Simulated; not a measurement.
**AgPt: enthalpy against pressure**

AgPt, R-3m, a = 2.814 Å, c = 14.365 Å. The structure is a Materials Project entry; whether it is the stable form wasn't checked. The program: PBE, PAW, 420 eV, Γ-centred 18×18×18 mesh on 2 atoms, Gaussian smearing 0.10 eV; no spin polarisation. Cell and atoms are relaxed at each pressure, and no other structure is tried, so the rows at high pressure may lie past a change of phase. y is the enthalpy over the state at zero pressure; there V0 = 16.423 Å³/atom. The pressures are the targets, met within 0.02 GPa.

```
P (GPa) y (eV/atom)
   -2.0      -0.2062
    0.0       0.0000
    2.0       0.2037
    5.0       0.5050
   10.0       0.9969
   20.0            ?
   40.0       3.7527
```

Task: Fit y = c1 P + c2 P² + c3 P³ to the other rows, say what c1 and c2 mean, and predict the missing value.

Result: Least squares on the rows shown. y = 0.10245 P − 0.00029655 P² + 2.0183×10⁻⁶ P³. Since dH/dP = V, c1 is V0: 0.10245 eV/GPa × 160.2 = 16.412 Å³ against 16.423; c2 = −V0/(2B0) gives B0 = 173 GPa, where a Birch–Murnaghan fit to the volumes of the same runs (not shown) gives 163 GPa: a cubic over this range folds the higher terms into c2. At P = 20.0 the fit asked for gives 1.9465 eV/atom. The run gave 1.9484 eV/atom, so the fit is 0.0019 eV/atom too low, 0.048 % of the span of the series, against an rms of 0.00006 eV/atom on the fitted rows. With a term in P⁴ added, a fit to the same known rows predicts 1.9490 eV/atom, so most of the miss is curvature that the known rows already hold.

Spin–orbit coupling is left out, which can shift energies with elements as heavy as these.

Time and hardware: 7 of the runs behind this (inputs of 2 atoms) took 79 s to 1.9 min of wall time each (median 98 s), on one thread of Intel Xeon Platinum 8259CL (Skylake/Cascade Lake), where recorded. Among them: PBE cell relaxation, 95 s. Some hosts were shared with other jobs. The program was a development build.
